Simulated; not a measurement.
# CuO under changes of volume

One of the cells (10.163 Å³/atom); the others are scaled copies at fixed shape and fractional positions:

```
Cu O
1.0
     2.34465   -1.71340    0.00000
     2.34465    1.71340    0.00000
    -0.86055    0.00000    5.05944
Cu O
2 2
Direct
  0.00320 0.49680 0.00000
  0.49680 0.00320 0.50000
  0.57140 0.40560 0.25370
  0.40560 0.57140 0.75370
```

- Program: an electronic-structure code
- Functional: LDA
- Potentials or basis: built-in PAW
- Cutoff: 420 eV (not typed: the program's choice for these potentials)
- k mesh: 10 × 10 × 5
- Occupations: fermi-dirac, width 0.05 eV
- Spin: no spin polarisation

```tsv
volume (Å³/atom)	energy over the lowest point (meV/atom)	pressure (GPa)	largest force (eV/Å)
9.553	0.00	2.0	0.858
9.756	?	?	?
9.959	5.70	-6.1	0.794
10.163	15.73	-9.6	0.790
10.366	29.86	-12.6	0.792
10.569	47.62	-15.3	0.799
10.772	68.55	-17.7	0.809
```

Problem. What does the run at 9.756 Å³/atom give?

Solution. Energy over the lowest point 0.23 meV/atom; pressure -2.3 GPa; largest force 0.806 eV/Å.

Worked out: A Birch-Murnaghan fit of order 3 (a polynomial in V^(-2/3)) to the other rows has its minimum at 9.64 Å³/atom with B0 = V·E''(V) = 206 GPa and B' = 4.6 at fixed shape and positions, which overstates the stiffness. It gives 0.26 meV/atom at 9.756 Å³/atom, against the run's 0.23, and -dE/dV = -2.3 GPa, against -2.3.

Energies are extrapolated to zero smearing.

Caveats: the run has no spin polarisation; the PAW data sets come from PBE, with cores solved anew for the run's functional, which leaves a small shift of forces and pressure.

Run times: 7 timed runs behind this (LDA single point; inputs of 4 atoms) took 7.8 to 12 s of wall time each (median 8.4 s), on 2 threads of Arm Neoverse V1. Launch command: `dft run input.yaml --threads 2 --pin off --max-ram 5632MiB --backend cpu --events-out ev --progress --plain --runs-dir out`. The hosts were shared, so the times are rough. The program was a development build.
